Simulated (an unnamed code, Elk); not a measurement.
# What spin–orbit coupling does to the bands of ZnCu

```
Zn Cu
1.0
     2.94500    0.00000    0.00000
     0.00000    2.94500    0.00000
     0.00000    0.00000    2.94500
Zn Cu
1 1
Cartesian
  1.4725 1.4725 1.4725
  0.0000 0.0000 0.0000
```

Atoms are numbered in the order listed.

The cell is COD entry 9008814, as deposited and not checked against the literature; nothing was relaxed.

Levels of theory: DFT, PBE, all-electron APW+lo, Dirac cores, scalar-relativistic bands (Elk 11.2.3 with local patches); DFT, PBE, all-electron APW+lo, Dirac cores, scalar-relativistic bands with second-variational spin-orbit coupling (Elk 11.2.3 with local patches).

Numerical set-up: a Γ-centred 11×11×11 k mesh, Fermi–Dirac smearing of 0.0816 eV, R·Kmax = 8 on the mean sphere radius, lmax = 10, no spin polarisation; the unnamed code's LAPW agrees with Elk's plain run of this crystal in finding no gap (where the two part, Elk's levels and gaps are left out).

Levels between -6 and 4 eV, each run counted from its own valence-band top where it has a gap, else its Fermi level. Scalar levels are listed once for both spins; with the coupling every spinor state is counted. Levels near the edges of the range can cross them.

At Γ (0.000, 0.000, 0.000) the scalar-relativistic levels are -3.50 (×2), -2.64 (×3). What are they with spin–orbit coupling?

-3.52 (×4), -2.69 (×4), -2.53 (×2).

At R (0.500, 0.500, 0.500) the scalar-relativistic levels are -4.23 (×3), -2.39 (×2), 3.91. What are they with spin–orbit coupling?

-4.27 (×4), -4.17 (×2), -2.39 (×4), 3.91 (×2).

At M (0.500, 0.500, 0.000) the scalar-relativistic levels are -4.59, -3.30, -2.79 (×2), -2.40, -1.87 (×2), 1.83, 2.13. What are they with spin–orbit coupling?

-4.60 (×2), -3.33 (×2), -2.82 (×2), -2.76 (×2), -2.39 (×2), -1.87 (×2), -1.86 (×2), 1.83 (×2), 2.13 (×2).

Wall times with 2 atoms in the input: unnamed code, 44 s on one thread of Intel Xeon Platinum 8259CL (Skylake/Cascade Lake). Time covers all that its run computed. The hosts were shared with other jobs. The unnamed code was a development build.
